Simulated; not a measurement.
## LuSe: frozen-core PAW against all-electron methods

```
Lu Se
1.0
     0.00000    2.84549    2.67648
     2.84549    0.00000    2.67648
     2.84549    2.84549    0.00000
Lu Se
1 1
Direct
  0.00000 0.00000 0.00000
  0.50000 0.50000 0.50000
```

Atoms are numbered in the order listed.

The cell is COD entry 1538176, as deposited and not checked against the literature; nothing was relaxed. The listed cell was then made from it by scaling, straining or moving an atom.

No spin–orbit coupling, which matters for the heavy atoms here.

Methods: DFT, PBE, PAW with the program's default frozen-core files, scalar-relativistic; DFT, PBE, all-electron PAW with datasets made for the crystal, scalar-relativistic; DFT, PBE, all-electron LAPW, scalar-relativistic.

For PAW: a Γ-centred 9×9×9 k mesh, Fermi–Dirac smearing of 0.02 eV, cutoff 420 eV, no spin polarisation. The crystal-made all-electron datasets (AE datasets) take a cutoff of 360 eV at this cell. LAPW targets a basis error of 1 meV/atom. The runs share mesh, smearing and spin set-up. Plane-wave (PAW) pressures include the program's estimate of the Pulay term.

Stress and pressure are positive in compression.

The change that made this cell: z strained by -4 % at fixed volume.

Spin–orbit coupling is left out, which moves gradients at and beside heavy atoms by some per cent and at worst by a factor of two.

In a metal, gradients converge slowly with the k mesh: the values move by tens of per cent from one mesh to another, at times in sign, so only the comparison on one mesh counts.

```json
{"quantity": "pressure (GPa)", "PAW": "3.99", "AE datasets": "4.00", "LAPW": "4.00"}
{"quantity": "stress xx (GPa)", "PAW": "-1.06", "AE datasets": "-1.06", "LAPW": "-1.06"}
{"quantity": "stress zz (GPa)", "PAW": "14.11", "AE datasets": "14.12", "LAPW": "14.12"}
{"quantity": "field gradient Vzz at Lu1 (10²¹ V/m²)", "PAW": "-14.51", "AE datasets": "-15.20", "LAPW": "–"}
{"quantity": "field gradient Vzz at Se2 (10²¹ V/m²)", "PAW": "-6.09", "AE datasets": "-6.19", "LAPW": "–"}
```

PAW's pressure differs from the LAPW value by about 0.01 GPa or less.

Run times: 3 timed runs behind this (inputs of 2 atoms) needed 6.7 to 31 s of wall time each, on one thread (processor not recorded). The program was a development build.
